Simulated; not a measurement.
Calculated quadrupolar parameters for La₆ZnSi₂S₁₄

The cell is a Materials Project structure (computed, not necessarily an observed phase), atoms as given.

Space group P3 (No. 143); a = 10.3730, c = 5.7759 Å, γ = 120.00°.

```
site  Wyckoff  site symmetry       x       y       z
 La1       3d              1  0.9772  0.5445  0.2512
 La4       3d              1  0.6892  0.7889  0.7509
  Zn       1b            3..  0.3333  0.6667  0.4879
 Si8       1c            3..  0.6667  0.3333  0.8355
 Si9       1a            3..  0.0000  0.0000  0.3372
 S10       1c            3..  0.6667  0.3333  0.4712
 S11       1a            3..  0.0000  0.0000  0.9724
 S12       3d              1  0.0902  0.5835  0.7299
 S15       3d              1  0.5761  0.7479  0.2505
 S18       3d              1  0.8093  0.2583  0.9768
 S21       3d              1  0.8580  0.0756  0.4779
```

One atom of each set is listed.

The numbers come from a DFT calculation (r2SCAN, plane waves and PAW, scalar-relativistic, 500 eV cutoff, Γ-centred 3×3×5 k-points, Fermi–Dirac smearing 0.02 eV).

C_Q = eQV_zz/h, which is 24.18 MHz for Q = 1 b and V_zz = 10²¹ V/m²; η = (V_xx − V_yy)/V_zz.

¹³⁹La: I = 7/2, Q = 206.0 mb; ⁶⁷Zn: I = 5/2, Q = 122.0 mb; ³³S: I = 3/2, Q = -69.40 mb. Nuclear quadrupole moments: year-2017 set (Pyykkö).

```json
{"site": "La1", "atoms": "3", "first shell": "8 S at 2.86–3.18 Å", "V_zz (10²¹ V/m²)": "8.97", "η": "0.97", "C_Q (MHz)": "44.7"}
{"site": "La4", "atoms": "3", "first shell": "8 S at 2.88–3.12 Å", "V_zz (10²¹ V/m²)": "8.03", "η": "0.89", "C_Q (MHz)": "40.0"}
{"site": "Zn", "atoms": "1", "first shell": "6 S at 2.61–2.62 Å", "V_zz (10²¹ V/m²)": "0.094", "η": "0.00", "C_Q (MHz)": "0.279"}
{"site": "Si8", "atoms": "1", "first shell": "4 S at 2.10–2.15 Å", "V_zz (10²¹ V/m²)": "-1.10", "η": "0.00", "C_Q (MHz)": "–"}
{"site": "Si9", "atoms": "1", "first shell": "4 S at 2.11–2.15 Å", "V_zz (10²¹ V/m²)": "-0.95", "η": "0.00", "C_Q (MHz)": "–"}
{"site": "S10", "atoms": "1", "first shell": "1 Si at 2.10 Å; also 3 La at 3.12 Å", "V_zz (10²¹ V/m²)": "9.81", "η": "0.00", "C_Q (MHz)": "-16.5"}
{"site": "S11", "atoms": "1", "first shell": "1 Si at 2.11 Å; also 3 La at 3.12 Å", "V_zz (10²¹ V/m²)": "9.60", "η": "0.00", "C_Q (MHz)": "-16.1"}
{"site": "S12", "atoms": "3", "first shell": "1 Zn at 2.62 Å, 4 La at 2.88–3.18 Å", "V_zz (10²¹ V/m²)": "4.09", "η": "0.27", "C_Q (MHz)": "-6.87"}
{"site": "S15", "atoms": "3", "first shell": "1 Zn at 2.61 Å, 4 La at 2.86–3.07 Å", "V_zz (10²¹ V/m²)": "4.15", "η": "0.33", "C_Q (MHz)": "-6.97"}
{"site": "S18", "atoms": "3", "first shell": "1 Si at 2.15 Å; also 3 La at 2.94–3.07 Å", "V_zz (10²¹ V/m²)": "10.29", "η": "0.11", "C_Q (MHz)": "-17.3"}
{"site": "S21", "atoms": "3", "first shell": "1 Si at 2.15 Å; also 3 La at 2.93–3.07 Å", "V_zz (10²¹ V/m²)": "10.32", "η": "0.08", "C_Q (MHz)": "-17.3"}
```

An axis of threefold or higher order runs through Zn, Si8, Si9, S10 and S11, so V_zz lies along it and η is zero. At S18 and S21 V_zz points along its bond to Si (within 1°) in each case.

Si has no stable isotope with a ground-state quadrupole moment in the table, so no C_Q is given.

The largest force is 0.3 eV/Å, so the atoms aren't at the calculated equilibrium and relaxing them would move these values. Without spin–orbit coupling (the program notes it for La) the gradients can shift by some per cent, and by up to a factor of two, as the program warns. With these PAW files V_zz is typically within 2 to 3 % of all-electron values, but misses above 10 % occur on Zn. Where η is near 1 the sign of V_zz means little.

The run took 2.8 min of wall time (2.8 min of CPU time) and 2.2 GiB at its peak, on 1 thread of Intel Xeon 6975P-C (Granite Rapids) (x86_64; 36 cores open to the job, memory cap 2.5 GiB, no GPU), a shared host with a load of 0.5 a core.
